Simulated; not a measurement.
**Charge transition levels of the Al on the Si site in Si, term by term**

These are results of DFT PBE, scalar-relativistic, plane waves, PAW, not measurements. Settings: 420 eV cutoff, 2×2×2 k-mesh, Gaussian smearing of 0.01 eV, collinear spin in charge 0 alone.

Host crystal, relaxed:

```xyz
2
Lattice="0.0000 2.7350 2.7350 2.7350 0.0000 2.7350 2.7350 2.7350 0.0000" Properties=species:S:1:pos:R:3 pbc="T T T"
Si    4.1026    4.1026    4.1026
Si    2.7350    2.7350    2.7350
```

The Al on the Si site was set at (0.750, 0.750, 0.750) of the host cell, in a supercell of 54 sites (1105 Å³), relaxed at fixed cell in each charge q, from a start with the atoms near it displaced at random. The host's Kohn–Sham gap is 0.61 eV and its static dielectric constant 13.0 (mean). For each charge: the supercell's free energy over the neutral one with q electrons exchanged at the valence band top, F(q) − F(0) + qE_v; the image-charge term; and the term that aligns the potential far from the defect with the host's.

| q | F(q) − F(0) + qE_v (eV) | image charge (eV) | alignment (eV) |
| --- | --- | --- | --- |
| 0 | 0.000 | 0.000 | 0.000 |
| -1 | 0.031 | 0.155 | 0.012 |

Task: Add the terms and find the levels between neighbouring charges, ε(q/q′) = [A(q′) − A(q)]/(q − q′), with and without the two corrections.

Result: A(q): 0.000 eV for 0, 0.198 eV for -1.
```json
{"level": "(0/-1)", "corrected (eV over E_v)": "0.20", "uncorrected (eV)": "0.03"}
```

As a check, a point charge in a simple cubic cell of this volume has q²αe²/(2εL) = 0.152 q² eV (e² = 14.40 eV Å, α = 2.837, L = 10.34 Å); the shape of the real cell can change it somewhat. The term grows as q², so it pushes donor levels down and acceptor levels up. The program doubts the alignment for q = -1, so levels beside it are uncertain by about that term.

Task: Which of these charges is lowest with the Fermi level at the valence band top, at mid-gap and at the conduction band bottom?

Result: The line A(q) + qE_F that lies lowest gives the charge: 0 at E_F = 0.00 eV, -1 at E_F = 0.30 eV, -1 at E_F = 0.61 eV. In charge 0 the cell has partly filled levels, from a carrier spread over the host's bands, a defect level that the small cell broadens into a band, or a degenerate defect level, so the levels beside it are doubtful. Charges beyond those computed could lie lower near the band edges.

Task: The neutral defect forms at 0.92 eV with atoms taken from and returned to the elements. What are the formation energies at those three Fermi levels, and what share of sites would hold the defect at 1200 K with E_F at mid-gap, if the host still stood at that temperature?

Result: E_f = E_f(0) + A(q) + qE_F = 0.92, 0.82, 0.51 eV. In the dilute limit the share is exp(−E_f/k_BT) = exp(−0.818/0.1034) = 3.7×10⁻⁴, leaving out degeneracy and vibrational entropy. Both elements stand at their elemental potentials, a limit that the host or competing compounds often put out of reach. The small cell and the narrow Kohn–Sham gap leave errors of tenths of an eV or more, which change the share by orders of magnitude.

Cost: 3 runs of about 3 core-hours in all, on AMD EPYC (Zen 3) (shared hosts).